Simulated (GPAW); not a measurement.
# MnO2 (R-3m) in GPAW: a series of runs

One crystal, MnO2, is run at these levels: r2SCAN, LDA; tasks: band structure, equation of state.

Program: GPAW 26.7.0. These are calculated values, not measurements. Logs are shortened: lines on timing, memory, paths and dates and some standing lists are left out, and cuts for length are marked. The log counts tension as positive stress, the text compression.

### Step 1. The crystal as given

It takes space group R-3m (No. 166, trigonal). The conventional cell has a = 2.857 Å, b = 2.857 Å, c = 13.752 Å, α = 90.00°, β = 90.00°, γ = 120.00°. Mn (site symmetry -3m) has 6 O at 1.90 Å as nearest neighbours. O (site symmetry 3m) has 3 Mn at 1.90 Å as nearest neighbours.

Measurements of this composition are mostly on another form, of space group No. 136.

### Step 2. Band structure, r2SCAN, collinear spin, ferromagnetic start

The input, run.py:

```python
from ase import Atoms
from ase.dft.bandgap import bandgap
from ase.io import write
from ase.units import GPa
from ase.parallel import parprint
from gpaw import GPAW, PW

atoms = Atoms(['Mn', 'O', 'O'],
              cell=[[1.4284348394, 0.824707239, 4.5839315268],
                    [-1.4284348394, 0.824707239, 4.5839315268],
                    [0.0, -1.6494144781, 4.5839315268]],
              scaled_positions=[[0.0, 0.0, 0.0],
                                [0.73563551, 0.73563551, 0.73563551],
                                [0.26436449, 0.26436449, 0.26436449]],
              pbc=True)
atoms.set_initial_magnetic_moments([4.0, 0.0, 0.0])

calc = GPAW(mode=PW(800),
            xc='MGGA_X_R2SCAN+MGGA_C_R2SCAN',
            kpts={'size': (7, 7, 7), 'gamma': True},
            occupations={'name': 'fermi-dirac', 'width': 0.05},
            nbands=26,
            convergence={'density': 1e-05, 'energy': 1e-05},
            maxiter=150,
            txt='gpaw.txt')
atoms.calc = calc
energy = atoms.get_potential_energy()
forces = atoms.get_forces()
stress = atoms.get_stress()
calc.write('gs.gpw')
write('result.traj', atoms)
parprint(f'Energy: {energy:.6f} eV')
parprint('Forces (eV/A):')
parprint(forces.round(4))
parprint('Stress (GPa):', (stress / GPa).round(3))
parprint('Moments:', calc.get_magnetic_moments().round(3))
parprint('Fermi level:', round(calc.get_fermi_level(), 4), 'eV')
parprint(f'Gap: {bandgap(calc)[0]:.4f} eV, direct: {bandgap(calc, direct=True)[0]:.4f} eV')

path = atoms.cell.bandpath('GLB1,BZGX,QFP1Z,LP', npoints=100, eps=1e-4)
bs_calc = calc.fixed_density(kpts=path, symmetry='off', nbands=38,
                             convergence={'bands': 'CBM+6.0', 'eigenstates': 1e-6}, txt='bands.txt')
bs = bs_calc.band_structure()
bs.write('bs.json')
parprint(f'Gap on the path: {bandgap(bs_calc)[0]:.4f} eV')
```

Potentials or basis: GPAW PAW data sets (gpaw-data 1.2.1), pw.

Started as:

```
> OMP_NUM_THREADS=1 mpirun -n 4 gpaw python run.py
```

gpaw.txt:

```text
__  _  _
 | _ |_)|_||  |
 |__||  | ||/\| - 26.7.0

Input parameters:
  mode=PW(ecut=800.0),
  convergence={'density': 1e-05, 'energy': 1e-05},
  kpts=MonkhorstPack(size=(7, 7, 7), gamma=True),
  maxiter=150,
  nbands=26,
  occupations=Occupations(name='fermi-dirac', width=0.05),
  xc=XC(name='MGGA_X_R2SCAN+MGGA_C_R2SCAN')

Diagonalizing LCAO Hamiltonian
Converting LCAO to pw mode

       O

       O

       Mn

Atoms  # Å, Bohr magnetons
|   | symbol |         x |         y |         z |    initial magnetic moments |
|---|--------|-----------|-----------|-----------|-----------------------------|
| 0 |     Mn |  0.000000 |  0.000000 |  0.000000 | ( 0.0000,  0.0000,  4.0000) |
| 1 |      O |  0.000000 | -0.000000 | 10.116308 | ( 0.0000,  0.0000,  0.0000) |
| 2 |      O | -0.000000 | -0.000000 |  3.635486 | ( 0.0000,  0.0000,  0.0000) |

Unit cell  # Å
| periodic |         x |         y |        z |  lengths |    angles |
|----------|-----------|-----------|----------|----------|-----------|
|      yes |  1.428435 |  0.824707 | 4.583932 | 4.871652 | 34.100899 |
|      yes | -1.428435 |  0.824707 | 4.583932 | 4.871652 | 34.100899 |
|      yes |  0.000000 | -1.649414 | 4.583932 | 4.871652 | 34.100899 |

Number of symmetries: 12
Symmetry operations  # r_c * U_cc + t_c -> r_c
|    | kind |            matrix            |
|----|------|------------------------------|
|  0 |  E   |  1, 0, 0,  0, 1, 0,  0, 0, 1 |
|  1 |  σ   |  1, 0, 0,  0, 0, 1,  0, 1, 0 |
|  2 |  σ   |  0, 1, 0,  1, 0, 0,  0, 0, 1 |
|  3 |  C3  |  0, 1, 0,  0, 0, 1,  1, 0, 0 |
|  4 |  C3  |  0, 0, 1,  1, 0, 0,  0, 1, 0 |
|  5 |  σ   |  0, 0, 1,  0, 1, 0,  1, 0, 0 |
|  6 |  C2  |  0, 0,-1,  0,-1, 0, -1, 0, 0 |
|  7 |  S6  |  0, 0,-1, -1, 0, 0,  0,-1, 0 |
|  8 |  S6  |  0,-1, 0,  0, 0,-1, -1, 0, 0 |
|  9 |  C2  |  0,-1, 0, -1, 0, 0,  0, 0,-1 |
| 10 |  C2  | -1, 0, 0,  0, 0,-1,  0,-1, 0 |
| 11 |  i   | -1, 0, 0,  0,-1, 0,  0, 0,-1 |

BZ-sampling:
  Number of BZ points: 343
  Number of IBZ points: 44

  Monkhorst-Pack size: [7, 7, 7]
  Monkhorst-Pack shift: [0, 0, 0]

K-points  # in reciprocal-cell coordinates
|     |                                coordinates |     weight |
|-----|--------------------------------------------|------------|
|   0 | (  0.00000000,   0.00000000,   0.00000000) | 0.00291545 |
|   1 | (  0.14285714,   0.00000000,  -0.14285714) | 0.01749271 |
|   2 | (  0.14285714,   0.00000000,   0.00000000) | 0.01749271 |
|   3 | (  0.14285714,   0.14285714,  -0.14285714) | 0.01749271 |
|   4 | (  0.14285714,   0.14285714,   0.00000000) | 0.01749271 |
|   5 | (  0.14285714,   0.14285714,   0.14285714) | 0.00583090 |
|   6 | (  0.28571429,  -0.14285714,  -0.14285714) | 0.01749271 |
|   7 | (  0.28571429,   0.00000000,  -0.28571429) | 0.01749271 |
|   8 | (  0.28571429,   0.00000000,  -0.14285714) | 0.03498542 |
|   9 | (  0.28571429,   0.00000000,   0.00000000) | 0.01749271 |
| ... |                                            |            |
|  43 | (  0.42857143,   0.42857143,   0.42857143) | 0.00583090 |

Plane wave coefficients: 1695
Cutoff: 800.0 eV

Spin-components: 2 (collinear spins)
Bands:           26
Projectors:      16
Spin-degeneracy: 1
Datatype:        complex128

Parallelization:
  kpt:    4
  domain: 1
  band:   1

Density:
  Valence electrons: 27.0
  Components: 2
  Grid points: [32 32 32]
  Charge: 0.0  # |e|

Potential:
  Grid points: [32 32 32]

species:
  Mn:
    name:    Manganese
    Z:       25.0
    valence: 15
    core:    10
    charge:  0.0  # [|e|]
    compensation charges:
      type: gauss
      rc: 0.38  # [Å]
      lmax: 2
    cutoffs:
      filter: 2.14  # [Å]
      core: 0.86  # [Å]
    projectors
    | kind |    occ | energy [eV] | rcut [Å] |
    |------|--------|-------------|----------|
    |   3s |  2.000 |     -85.859 |    1.275 |
    |   4s |  2.000 |      -5.106 |    1.275 |
    |   3p |  6.000 |     -54.597 |    1.281 |
    |   4p |  0.000 |      -1.371 |    1.281 |
    |   3d |  5.000 |      -6.771 |    1.138 |
    |    d |        |      20.441 |    1.138 |

    Using partial waves for Mn as LCAO basis

  O:
    name:    Oxygen
    Z:       8.0
    valence: 6
    core:    2
    charge:  0.0  # [|e|]
    compensation charges:
      type: gauss
      rc: 0.21  # [Å]
      lmax: 2
    cutoffs:
      filter: 1.17  # [Å]
      core: 0.83  # [Å]
    projectors
    | kind |    occ | energy [eV] | rcut [Å] |
    |------|--------|-------------|----------|
    |   2s |  2.000 |     -23.961 |    0.688 |
    |   2p |  4.000 |      -9.029 |    0.598 |
    |    s |        |       3.251 |    0.688 |
    |    p |        |      18.182 |    0.598 |
    |    d |        |       0.000 |    0.619 |

    Using partial waves for O as LCAO basis

Reference energy: -35595.792675  # eV

eigensolver:
  PPCG
  Converge bands: occupied
  niter=2

density mixing:
  MSR1-Mixer
  Pratt-step length: 0.05
  Maximum mixing coefficient: 0.75
  Old densities: 10
  SVD Regularization: 0.005
  Good broyden scale: 1.0
  Trust region scale: 1.0
  Backstep threshold: 4.0
  History deletion threshold: 6.0
  Fourier metric: weight=20.0, sigma=0.015

occupation numbers:
  Fermi-Dirac:
    width: 0.0500  # eV

poisson solver:
  ecut: 6400.0  # eV

xc functional:
  name: MGGA_X_R2SCAN+MGGA_C_R2SCAN with 2 nearest neighbor stencil

convergence criteria:
- Maximum integral of absolute [dens]ity change: 1e-05 electrons / valence electron
- Maximum [total energy] change in last 3 cyles: 1e-05 eV / valence electron
- Maximum integral of absolute [eigenst]ate change: 4e-08 eV^2 / valence electron
maximum number of iterations: 150

SCF iterations
|iter     | |      energy | eigst |  dens |  magmom |
|---------|-|-------------|-------|-------|---------|
|iter:   1| |  -43.355093 | +0.28 |       |  +4.0020|
|iter:   2| |  -33.690798 | -1.43 | -0.79 |  +3.9519|
|iter:   3| |  -32.468846 | -1.53 | -0.86 |  +3.6340|
|iter:   4| |  -32.678650 | -2.59 | -1.28 |  +3.4322|
|iter:   5| |  -32.860430 | -2.22 | -1.44 |  +3.0621|
|iter:   6| |  -32.882855 | -3.27 | -1.95 |  +2.9908|
|iter:   7| |  -32.890479 | -3.63 | -2.26 |  +2.9939|
|iter:   8| |  -32.891124 | -4.55 | -2.71 |  +3.0017|
|iter:   9| |  -32.891200 | -5.20 | -3.34 |  +3.0007|
|iter:  10| |  -32.891202c| -6.32 | -3.82 |  +3.0002|
|iter:  11| |  -32.891200c| -7.34 | -4.27 |  +3.0000|
|iter:  12| |  -32.891201c| -8.09c| -4.60 |  +3.0000|
|iter:  13| |  -32.891201c| -8.81c| -5.53c|  +3.0000|

Converged in 13 steps
Energy contributions relative to reference atoms: (reference = -35595.792675)

Energy contributions:
  Kinetic:          25.442296
  Coulomb:         -26.596111
  Zero:              0.448377
  External:          0.000000
  Xc:              -32.185763
  Entropy:          -0.000000
  Spinorbit:         0.000000
  ----------------------------
  Free energy:     -32.891201
  Extrapolated:    -32.891201

dipole moment: (0.000000, 0.000000, -31.922340)  # |e|*Ang

Total magnetic moment: (0.000000, 0.000000, 2.999996)

Local magnetic moments
|        x |        y |        z |
|----------|----------|----------|
| 0.000000 | 0.000000 | 2.909638 |  # Mn   0
| 0.000000 | 0.000000 | 0.014965 |  # O    1
| 0.000000 | 0.000000 | 0.014965 |  # O    2

Fermi level: 4.388
Eigenvalues  # (at kpt = [0.000, 0.000, 0.000])
| band index |      eig [eV] | occ [0-1] |      eig [eV] | occ [0-1] |
|------------|---------------|-----------|---------------|-----------|
|          0 |       -81.285 |     1.000 |       -77.100 |     1.000 |
|        ... |               |           |               |           |
|          6 |        -2.960 |     1.000 |        -1.820 |     1.000 |
|          7 |        -2.432 |     1.000 |        -1.440 |     1.000 |
|          8 |        -2.426 |     1.000 |        -1.438 |     1.000 |
|          9 |         0.722 |     1.000 |         2.305 |     1.000 |
|         10 |         0.787 |     1.000 |         2.305 |     1.000 |
|         11 |         2.319 |     1.000 |         2.725 |     1.000 |
|         12 |         2.319 |     1.000 |         5.360 |     0.000 |
|         13 |         2.555 |     1.000 |         5.379 |     0.000 |
|         14 |         2.980 |     1.000 |         7.043 |     0.000 |
|         15 |         6.955 |     0.000 |         8.557 |     0.000 |
|         16 |         6.958 |     0.000 |         8.559 |     0.000 |
|         17 |        11.517 |     0.000 |        12.096 |     0.000 |
|         18 |        14.813 |     0.000 |        15.559 |     0.000 |
|         19 |        19.606 |     0.000 |        20.283 |     0.000 |
|         20 |        24.055 |     0.000 |        25.041 |     0.000 |
|        ... |               |           |               |           |
|         25 |        29.567 |     0.000 |        30.545 |     0.000 |

Gap: 1.950 eV
Transition (v -> c):
  (s=0, k=37, n=14, [0.43, 0.43, -0.43]) -> (s=1, k=0, n=12, [0.00, 0.00, 0.00])
Direct/indirect transitions are different
Direct gap: 2.058 eV
Transition at: (s=0->1, k=43, n=14, [0.43, 0.43, 0.43])

Forces  # eV/Ang
|        x |        y |        z |
|----------|----------|----------|
|  0.00000 |  0.00000 |  0.00000 |  # Mn   0
|  0.00000 | -0.00000 |  0.15460 |  # O    1
| -0.00000 |  0.00000 | -0.15460 |  # O    2

Stress tensor  # eV/Ang^3
|         x |         y |         z |
|-----------|-----------|-----------|
| -0.019577 |  0.000000 | -0.000000 |
|  0.000000 | -0.019577 | -0.000000 |
| -0.000000 | -0.000000 | -0.011317 |

# Writing to gs.gpw (mode='')
```

Wall time 3.8 min (4 MPI ranks of Intel Xeon Platinum 8259CL at 2.50GHz (Skylake/Cascade Lake), shared host); peak memory 0.44 GiB.

Results:

| Item | Value |
| --- | --- |
| Free energy | -32.8912 eV |
| Pressure | 2.7 GPa |
| Largest force | 0.155 eV/Å |
| Band gap on the k mesh | 1.95 eV, indirect (least direct gap 2.06 eV) |
| Band gap along the path | 1.95 eV, indirect (least direct gap 2.05 eV) |
| Net moment | 3.00 μB per cell |
| Site moments | Mn +2.91; O +0.01 μB |

Forces on the atoms (eV/Å):
```
Mn   0.000  0.000  0.000
O    0.000  0.000  0.155
O    0.000  0.000 -0.155
```

Stress tensor (GPa, compression positive):
```
3.14 0.00 0.00
0.00 3.14 0.00
0.00 0.00 1.81
```

Levels at the corners of the path, in eV from the valence-band top:
Spin up:
```tsv
point	band 12	band 13	band 14	band 15	band 16	band 17
Γ	-1.09	-1.09	-0.86	-0.43	3.54	3.55
L	-2.20	-2.02	-1.96	-1.05	2.62	3.36
B1	-2.50	-2.49	-1.05	-0.79	2.68	2.79
B	-2.50	-2.49	-1.05	-0.79	2.68	2.79
Z	-2.21	-1.15	-1.15	-0.11	3.57	3.57
Γ	-1.09	-1.09	-0.86	-0.43	3.54	3.55
X	-2.56	-2.52	-0.95	-0.88	2.67	2.78
Q	-2.56	-2.53	-0.96	-0.86	2.69	2.76
F	-2.21	-2.01	-1.70	-1.18	2.89	3.44
P1	-2.10	-1.99	-1.77	-1.09	2.78	3.41
Z	-2.21	-1.15	-1.15	-0.11	3.57	3.57
L	-2.20	-2.02	-1.96	-1.05	2.62	3.36
P	-2.10	-1.96	-1.76	-1.12	2.75	3.44
```
Spin down:
```csv
point,band 10,band 11,band 12,band 13,band 14,band 15
Γ,-1.11,-1.11,-0.69,1.95,1.97,3.63
L,-3.09,-2.54,-1.83,2.27,2.81,3.09
B1,-2.98,-2.46,-2.09,2.34,3.11,3.20
B,-2.98,-2.46,-2.09,2.34,3.11,3.20
Z,-2.07,-1.16,-1.16,1.95,1.97,3.65
Γ,-1.11,-1.11,-0.69,1.95,1.97,3.63
X,-2.88,-2.49,-2.20,2.34,3.14,3.20
Q,-2.88,-2.49,-2.20,2.34,3.13,3.20
F,-2.65,-2.49,-1.55,2.07,2.82,3.10
P1,-2.63,-2.57,-1.59,2.13,2.83,3.09
Z,-2.07,-1.16,-1.16,1.95,1.97,3.65
L,-3.09,-2.54,-1.83,2.27,2.81,3.09
P,-2.63,-2.57,-1.59,2.12,2.83,3.10
```

Caveat: the PAW data sets were made with another functional, which shifts forces and pressure a little; a cell with one magnetic atom can't hold antiferromagnetic order, which such compounds often take; the program warned that so skewed a cell can give wrong results. r2SCAN opens gaps a little over a GGA but as a rule still falls short of measured ones.

### Step 3. Band structure, LDA, collinear spin, ferromagnetic start

run.py: that of step 2 with these lines changed.

```diff
@@ -4,3 +4,2 @@
 from ase.units import GPa
-from ase.parallel import parprint
 from gpaw import GPAW, PW
@@ -18,3 +17,3 @@
 calc = GPAW(mode=PW(800),
-            xc='MGGA_X_R2SCAN+MGGA_C_R2SCAN',
+            xc='LDA',
             kpts={'size': (7, 7, 7), 'gamma': True},
@@ -31,9 +30,9 @@
 write('result.traj', atoms)
-parprint(f'Energy: {energy:.6f} eV')
-parprint('Forces (eV/A):')
-parprint(forces.round(4))
-parprint('Stress (GPa):', (stress / GPa).round(3))
-parprint('Moments:', calc.get_magnetic_moments().round(3))
-parprint('Fermi level:', round(calc.get_fermi_level(), 4), 'eV')
-parprint(f'Gap: {bandgap(calc)[0]:.4f} eV, direct: {bandgap(calc, direct=True)[0]:.4f} eV')
+print(f'Energy: {energy:.6f} eV')
+print('Forces (eV/A):')
+print(forces.round(4))
+print('Stress (GPa):', (stress / GPa).round(3))
+print('Moments:', calc.get_magnetic_moments().round(3))
+print('Fermi level:', round(calc.get_fermi_level(), 4), 'eV')
+print(f'Gap: {bandgap(calc)[0]:.4f} eV, direct: {bandgap(calc, direct=True)[0]:.4f} eV')
 
@@ -44,2 +43,2 @@
 bs.write('bs.json')
-parprint(f'Gap on the path: {bandgap(bs_calc)[0]:.4f} eV')
+print(f'Gap on the path: {bandgap(bs_calc)[0]:.4f} eV')
```

Potentials or basis: the program's PAW data sets (release 1.2.1) made for this functional, pw.

Started as:

```
> OMP_NUM_THREADS=1 python run.py
```

Wall time 2.8 min (1 thread of Intel Xeon Platinum 8488C (Sapphire Rapids), shared host); peak memory 0.58 GiB.

Results (log left out):

```
Free energy             : -27.4188 eV
Pressure                : -7.6 GPa
Largest force           : 0.475 eV/Å
Band gap on the k mesh  : 0.46 eV, indirect (least direct gap 0.51 eV)
Band gap along the path : 0.45 eV, indirect (least direct gap 0.50 eV)
Net moment              : 3.00 μB per cell
Site moments            : Mn +2.78; O +0.04 μB
```

Forces on the atoms (eV/Å):
```
Mn   0.000  0.000  0.000
O    0.000  0.000 -0.475
O    0.000  0.000  0.475
```

Stress tensor (GPa, compression positive):
```
-8.57  0.00  0.00
 0.00 -8.57  0.00
 0.00  0.00 -5.77
```

Levels at the corners of the path, in eV from the valence-band top:
Spin up:
| point | band 13 | band 14 | band 15 | band 16 | band 17 |
| --- | --- | --- | --- | --- | --- |
| Γ | -1.67 | -1.40 | -0.29 | 2.76 | 2.76 |
| L | -1.75 | -1.72 | -0.95 | 1.93 | 2.56 |
| B1 | -2.08 | -0.88 | -0.67 | 1.89 | 2.02 |
| B | -2.08 | -0.88 | -0.67 | 1.89 | 2.02 |
| Z | -1.73 | -1.73 | -0.05 | 2.79 | 2.79 |
| Γ | -1.67 | -1.40 | -0.29 | 2.76 | 2.76 |
| X | -2.10 | -0.80 | -0.72 | 1.90 | 2.00 |
| Q | -2.10 | -0.80 | -0.72 | 1.90 | 2.00 |
| F | -1.82 | -1.75 | -1.07 | 2.16 | 2.65 |
| P1 | -1.76 | -1.71 | -1.02 | 2.04 | 2.63 |
| Z | -1.73 | -1.73 | -0.05 | 2.79 | 2.79 |
| L | -1.75 | -1.72 | -0.95 | 1.93 | 2.56 |
| P | -1.75 | -1.71 | -1.02 | 2.04 | 2.63 |
Spin down:
```csv
point,band 10,band 11,band 12,band 13,band 14,band 15
Γ,-1.54,-1.54,-1.21,0.45,0.45,2.17
L,-3.64,-2.94,-2.31,0.91,1.24,1.55
B1,-3.41,-2.93,-2.55,0.81,1.61,1.71
B,-3.41,-2.93,-2.55,0.81,1.61,1.71
Z,-2.64,-1.59,-1.59,0.45,0.46,2.22
Γ,-1.54,-1.54,-1.21,0.45,0.45,2.17
X,-3.32,-2.95,-2.65,0.81,1.65,1.70
Q,-3.32,-2.95,-2.65,0.81,1.65,1.70
F,-3.05,-3.02,-2.01,0.69,1.25,1.55
P1,-3.10,-3.03,-2.05,0.75,1.25,1.55
Z,-2.64,-1.59,-1.59,0.45,0.46,2.22
L,-3.64,-2.94,-2.31,0.91,1.24,1.55
P,-3.10,-3.03,-2.05,0.75,1.25,1.55
```

Caveat: a cell with one magnetic atom can't hold antiferromagnetic order, which such compounds often take; the program warned that so skewed a cell can give wrong results.

### Step 4. Equation of state, r2SCAN, collinear spin, ferromagnetic start

The input, run.py:

```python
from ase import Atoms
from ase.eos import EquationOfState
from ase.io import Trajectory
from ase.units import GPa
from ase.parallel import parprint
from gpaw import GPAW, PW

atoms = Atoms(['Mn', 'O', 'O'],
              cell=[[1.4284348394, 0.824707239, 4.5839315268],
                    [-1.4284348394, 0.824707239, 4.5839315268],
                    [0.0, -1.6494144781, 4.5839315268]],
              scaled_positions=[[0.0, 0.0, 0.0],
                                [0.73563551, 0.73563551, 0.73563551],
                                [0.26436449, 0.26436449, 0.26436449]],
              pbc=True)
atoms.set_initial_magnetic_moments([4.0, 0.0, 0.0])

traj = Trajectory('eos.traj', 'w')
volumes, energies = [], []
for x in [0.94, 0.96, 0.98, 1.0, 1.02, 1.04, 1.06]:
    a = atoms.copy()
    a.set_cell(atoms.cell * x**(1 / 3), scale_atoms=True)
    calc = GPAW(mode=PW(800),
                xc='MGGA_X_R2SCAN+MGGA_C_R2SCAN',
                kpts={'size': (7, 7, 7), 'gamma': True},
                occupations={'name': 'fermi-dirac', 'width': 0.05},
                nbands=26,
                convergence={'density': 1e-05, 'energy': 1e-05},
                maxiter=150,
                txt=f'eos-{x:.2f}.txt')
    a.calc = calc
    energies.append(a.get_potential_energy(force_consistent=True))
    volumes.append(a.get_volume())
    p = -a.get_stress()[:3].mean() / GPa
    calc.write(f'eos-{x:.2f}.gpw')
    traj.write(a)
    parprint(f'{x:.2f} {volumes[-1]:10.4f} A^3 {energies[-1]:14.6f} eV {p:9.3f} GPa', flush=True)

v0, e0, B = EquationOfState(volumes, energies, eos='birchmurnaghan').fit()
parprint(f'V0 = {v0:.4f} A^3, E0 = {e0:.6f} eV, B0 = {B / GPa:.2f} GPa')
```

Potentials or basis: GPAW PAW data sets (gpaw-data 1.2.1), pw.

Started as:

```
> OMP_NUM_THREADS=1 mpirun -n 4 gpaw python run.py
```

Wall time 10 min (4 MPI ranks of Intel Xeon 6975P-C (Granite Rapids), shared host); peak memory 0.8 GiB.

It converged, with:

| Property | Result |
| --- | --- |
| Equilibrium volume | 10.94 Å³/atom (rough: see the caveat) |
| Bulk modulus at fixed shape and positions | 208 GPa (rough) |

Energy against volume, from the lowest point:
| volume (Å³/atom) | energy (meV/atom) |
| --- | --- |
| 10.152 | 42.44 |
| 10.368 | 21.51 |
| 10.584 | 7.97 |
| 10.800 | 1.04 |
| 11.016 | 0.00 |
| 11.232 | 4.62 |
| 11.448 | 13.64 |

Caveat: the k mesh is coarse (spacing up to 0.37 Å⁻¹), so the values aren't converged; the cell was scaled at fixed shape and fractional positions, which overstates the stiffness of a crystal with free parameters, most of all of layers and chains; the PAW data sets were made with another functional, which shifts forces and pressure a little; the program warned that so skewed a cell can give wrong results.
